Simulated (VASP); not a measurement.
# CaF₂: relaxation of the cell

CaF₂, Fm-3m (no. 225), 3 atoms in the cell. RPBE; PAW potentials Ca_sv_GW, F_GW (PBE set).

What the run is for: choice of potentials; Relaxation passes: 2.

## Input

INCAR.step1:
```
SYSTEM = CaF2
GGA = RP
ISMEAR = 0
SIGMA = 0.03
LWAVE = .FALSE.
LCHARG = .FALSE.
NSW = 60
PREC = Accurate
LASPH = .TRUE.
LREAL = .FALSE.
ALGO = Normal
EDIFF = 1E-7
NELM = 120
GGA_COMPAT = .FALSE.
IBRION = 2
ISIF = 3
EDIFFG = -0.005
NELMIN = 4
ENCUT = 860
EFERMI = MIDGAP
```

INCAR.step3, as INCAR.step1 but for:
```
- NSW = 60
- IBRION = 2
- ISIF = 3
- EDIFFG = -0.005
- NELMIN = 4
+ ISIF = 2
```

KPOINTS:
```
k-points
0
Gamma
  7 7 7
```

POSCAR.step1:
```
CaF2
1.0
    0.0000000000      2.7310000000      2.7310000000
    2.7310000000      0.0000000000      2.7310000000
    2.7310000000      2.7310000000      0.0000000000
Ca F
1 2
Direct
    0.0000000000      0.0000000000      0.0000000000
    0.7500000000      0.7500000000      0.7500000000
    0.2500000000      0.2500000000      0.2500000000
```

Commands (each step's output is kept before the next begins):
```
cat potpaw_PBE.64/Ca_sv_GW/POTCAR potpaw_PBE.64/F_GW/POTCAR > POTCAR
cp INCAR.step1 INCAR
cp POSCAR.step1 POSCAR
mpirun -np 1 vasp_std > vasp.out
cp CONTCAR POSCAR
mpirun -np 1 vasp_std > vasp.out
cp CONTCAR POSCAR
cp INCAR.step3 INCAR
mpirun -np 1 vasp_std > vasp.out
```

## Result

- Volume (A^3): 43.837
- Pressure left (GPa): 0.01
- Ionic steps: 5
- SCF steps in all: 75

Ionic steps (each pass sets up its plane waves anew for its first cell):

| Pass | Step | Energy (eV) | Volume (A^3/atom) | Pressure (GPa) | SCF steps |
|---|---|---|---|---|---|
| 1 | 1 | -21.41033 | 13.5792 | 5.85 | 14 |
| 1 | 2 | -21.46286 | 14.5764 | 0.09 | 15 |
| 1 | 3 | -21.46289 | 14.5965 | 0.01 | 9 |
| 2 | 4 | -21.47062 | 14.5965 | 0.08 | 15 |
| 2 | 5 | -21.47064 | 14.6122 | 0.03 | 8 |

The volume after each pass is 14.5965, 14.6122 A^3/atom.

VASP 6.6.1 took 206 s on 1 core (Intel Xeon Platinum 8259CL @ 2.50GHz (Skylake/Cascade Lake)), a shared host.
